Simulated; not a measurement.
Debugging a convergence test of the k-point mesh of ScC, space group Fm-3m (unnamed code's Python interface).

`kconv_scc.py`
```python
# -*- coding: utf-8 -*-
"""k-point test for ScC."""

import csv

import dft as az
import numpy as np


def main():
    vectors = np.array([
        [0.0, 4.42733, 4.42733],
        [4.42733, 0.0, 4.42733],
        [4.42733, 4.42733, 0.0],
    ])
    system = (
        az.Lattice.of(vectors)
        .atom("Sc", (0.0, 0.0, 0.0))
        .atom("C", (0.5, 0.5, 0.5))
    )

    calc = system.calculation()
    calc = calc.functional("pbesol")
    calc = calc.pseudopotentials("paw")
    calc = calc.basis(21 * az.Ha)
    calc = calc.occupations("Fermi-Dirac", width=0.1)
    calc = calc.scf(max_iterations=90)
    calc = calc.band_table()

    rows = []
    for value in [(2, 2, 2), (3, 3, 3), (4, 4, 4), (5, 5, 5), (6, 6, 6)]:
        report = calc.kpoints(*value).run(threads=1, backend="cpu").report
        rows.append((value, report["free_energy_ev"] / len(report["lattice"]["sites"]), report["n_iterations"], report["gap_by_band_count_ev"], report["n_kpoints"]))

    with open("kconv.csv", "w", newline="") as handle:
        writer = csv.writer(handle)
        writer.writerow(["mesh", "F/atom (eV)", "iterations", "gap by band count (eV)", "k-points"])
        writer.writerows([round(v, 5) if isinstance(v, float) else v for v in row] for row in rows)

    # the last row is the reference
    for row in rows[:-1]:
        shift = 1000 * (row[1] - rows[-1][1])
        print(f"{row[0]}: {shift:+.2f} meV/atom" + ("  (within 5 meV)" if abs(shift) < 5 else ""))


if __name__ == "__main__":
    main()
```

Running `python kconv_scc.py` prints:
```text
(2, 2, 2): +66.83 meV/atom
(3, 3, 3): -1.41 meV/atom  (within 5 meV)
(4, 4, 4): +1.87 meV/atom  (within 5 meV)
(5, 5, 5): -0.28 meV/atom  (within 5 meV)
```

The script ran to its end, but the result can't be trusted. Why?

The fault: lengths in bohr are read as angstrom. The cap on steps that the faulty run carried goes too. Mended:

```diff
--- before
+++ after
@@ -11,5 +11,5 @@
     vectors = np.array([
-        [0.0, 4.42733, 4.42733],
-        [4.42733, 0.0, 4.42733],
-        [4.42733, 4.42733, 0.0],
+        [0.0, 2.34287, 2.34287],
+        [2.34287, 0.0, 2.34287],
+        [2.34287, 2.34287, 0.0],
     ])
@@ -26,3 +26,2 @@
     calc = calc.occupations("Fermi-Dirac", width=0.1)
-    calc = calc.scf(max_iterations=90)
     calc = calc.band_table()
@@ -30,3 +29,3 @@
     rows = []
-    for value in [(2, 2, 2), (3, 3, 3), (4, 4, 4), (5, 5, 5), (6, 6, 6)]:
+    for value in [(3, 3, 3), (4, 4, 4), (5, 5, 5), (7, 7, 7), (8, 8, 8), (10, 10, 10)]:
         report = calc.kpoints(*value).run(threads=1, backend="cpu").report
```

The mended script runs so:

Output of `python kconv_scc.py`:
```text
(3, 3, 3): -78.84 meV/atom
(4, 4, 4): -34.05 meV/atom
(5, 5, 5): -21.39 meV/atom
(7, 7, 7): -7.81 meV/atom
(8, 8, 8): -0.90 meV/atom  (within 5 meV)
```

`kconv.csv`, as written:
```csv
mesh,F/atom (eV),iterations,gap by band count (eV),k-points
"(3, 3, 3)",-1179.30657,6,-2.67236,4
"(4, 4, 4)",-1179.26178,6,-3.1675,8
"(5, 5, 5)",-1179.24912,6,-2.94069,10
"(7, 7, 7)",-1179.23554,6,-3.02006,20
"(8, 8, 8)",-1179.22863,6,-3.15642,29
"(10, 10, 10)",-1179.22773,6,-3.10416,47
```

What to keep in mind:
- A gap by band count of zero or less means overlapping bands, a metal, and at an odd count of electrons it is no gap at all.
- The structure comes from a database of computed cells and needn't be a stable or known phase.
- Gaps and levels are Kohn-Sham values on a finite set of k-points.
- Shifts are counted from the finest mesh, which is itself no proven limit.
- Cost: roughly 2.1 core-seconds.

(A comment or docstring line of the script was reworded after the run, the code is as it ran; lines on the test bed's own set-up are left out of the output.)
